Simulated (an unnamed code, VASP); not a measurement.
**Fe in VASP and in the unnamed code**

Contents of INCAR:

```
PREC     = Accurate       # precision mode
ENCUT    = 520            # plane-wave cutoff, eV
EDIFF    = 1E-8           # SCF threshold, eV
ISMEAR   = -1             # smearing method
SIGMA    = 0.08           # smearing width, eV
LREAL    = F              # projectors in reciprocal space
LASPH    = T              # aspherical terms in the spheres
NELM     = 100            # most SCF steps
ALGO     = Normal         # electronic algorithm
ISIF     = 2              # what is computed and relaxed
LWAVE    = F              # write WAVECAR
LCHARG   = F              # write CHGCAR
GGA      = PE             # functional
LEFG     = T            
NBANDS   = 15             # bands
```

KPOINTS

```
Automatic mesh
0
Gamma
  17 17 10
```

File POSCAR:

```
Fe
1.0
    2.4260165292      0.0000000000      0.0000000000
   -1.2130082646      2.1009919443      0.0000000000
    0.0000000000      0.0000000000      3.8290850949
Fe
2
Direct
    0.3333333333      0.6666666667      0.2500000000
    0.6666666667      0.3333333333      0.7500000000
```

Input for the unnamed code:

```yaml
crystal:
  lattice:
    - [2.4260165292, 0.0, 0.0]
    - [-1.2130082646, 2.1009919443, 0.0]
    - [0.0, 0.0, 3.8290850949]
  atoms:
    - { symbol: Fe, position: [0.3333333333, 0.6666666667, 0.25] }
    - { symbol: Fe, position: [0.6666666667, 0.3333333333, 0.75] }
kpoints:
  mp_grid: { grid: [17, 17, 10] }
scf:
  occupations: { method: fermi_dirac, width: 0.08 }
hamiltonian:
  xc: pbe
  pseudopotentials: { kind: paw }
output:
  forces: true
  stress: true
  eigenvalues: true
  efg: { contact_densities: true }
  write_density: true
  write_potential: true
  elf: true
  volumetric_format: npy
```

Change from the starting cell: volume scaled by 0.99, PAW files.

Alike in both runs: task electric field gradients; functional PBE; k mesh 17 × 17 × 10; occupations fermi-dirac, width 0.08 eV; no spin polarisation.

```csv
,VASP,unnamed code
version,VASP 6.6.1,unnamed code
potentials or method,"VASP PAW PBE potentials, release 64 (Fe)","PAW with the unnamed code's default frozen-core files, scalar-relativistic"
plane-wave cutoff (eV),520,420
valence electrons in the cell,16,32
```

|  | VASP | unnamed code | unnamed code less VASP |
| --- | --- | --- | --- |
| pressure (GPa) | 13.6 | 14.4 | +0.86 |
| largest component of the traceless stress (GPa) | 0.86 | 1.02 | +0.162 |
| Vzz of the field gradient on the site that differs most (V/Å²) | -8.0 | -4.4 | +3.53 |

The two sets of potentials don't hold the same shells in valence.

Caveats: the run has no spin polarisation. Spin polarisation is off, so any magnetic state and its effect on volume and gap are missing.

How long it took:

|  | VASP | unnamed code |
| --- | --- | --- |
| wall time | not given | 8.8 s |
| run on | 1 core | 1 thread |
| processor | AMD EPYC 7R13 (Zen 3) | Arm Neoverse V1 |
| launch command | `mpirun -np 1 vasp_std > vasp.out` | `dft run input.yaml --threads 1 --pin off --max-ram 3072MiB --backend cpu --events-out ev --progress --plain --runs-dir out` |

Each time is that of a single run on a shared host, so it is rough. A run may also have computed things that aren't shown. The unnamed code was a development build.
